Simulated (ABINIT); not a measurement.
Crystal: CeO2.

```
Ce O
1.0
     0.00000    2.70365    2.70365
     2.70365    0.00000    2.70365
     2.70365    2.70365    0.00000
Ce O
1 2
Direct
  0.00000 0.00000 0.00000
  0.75000 0.75000 0.75000
  0.25000 0.25000 0.25000
```

Base run:

| Quantity | Value |
| --- | --- |
| Program | ABINIT 10.8.3 (patched build) |
| Functional | PBE |
| Potentials or basis | JTH PAW PBE v2.0 |
| Cutoff | 680 eV |
| k mesh | 5 × 5 × 5 |
| Occupations | fermi-dirac, width 0.05 eV |
| Spin | collinear spin, ferromagnetic start |
| Starting moments | [1.0, 0.0, 0.0] μB |

Its results: band gap on the k mesh 2.10 eV, indirect (least direct gap 2.16 eV); pressure 8.8 GPa; net moment 0.00 μB per cell.

Q: After a change of settings the same cell gave: band gap on the k mesh 2.11 eV, indirect (least direct gap 2.17 eV); pressure 2.0 GPa; net moment 0.00 μB per cell. Which change was it?
A. k mesh from 5 × 5 × 5 to 4 × 4 × 4
B. functional from PBE to PBEsol
C. functional from PBE to LDA; potentials or basis from JTH PAW PBE v2.0 to JTH PAW LDA v2.0
D. functional from PBE to PBEsol; k mesh from 5 × 5 × 5 to 4 × 4 × 4

A: B.

PBEsol binds more tightly than PBE, so the same cell stands under less pressure.

Caveats: the magnetic or orbital state may not be the lowest; small starting moments can end in a higher magnetic state in this program; spin-orbit coupling is left out, which moves the levels of the heavy elements; an odd mesh through Γ misses points on the zone boundary, where band edges often lie; without U or exact exchange the f levels are misplaced, which can shift volumes; the PAW data sets were made with another functional, which shifts forces and pressure a little (some runs).

Wall time of the runs with 3 atoms in the input: LDA single point, 95 s; PBE single point (3 runs), 92 s to 3.4 min each; PBEsol single point (3 runs), 2.5 to 4.6 min each. They ran on one thread of Arm Neoverse V1. Launch command: `abinit run.abi > log 2>&1`. This isn't a like-for-like benchmark. The hosts were shared, so the times are rough.
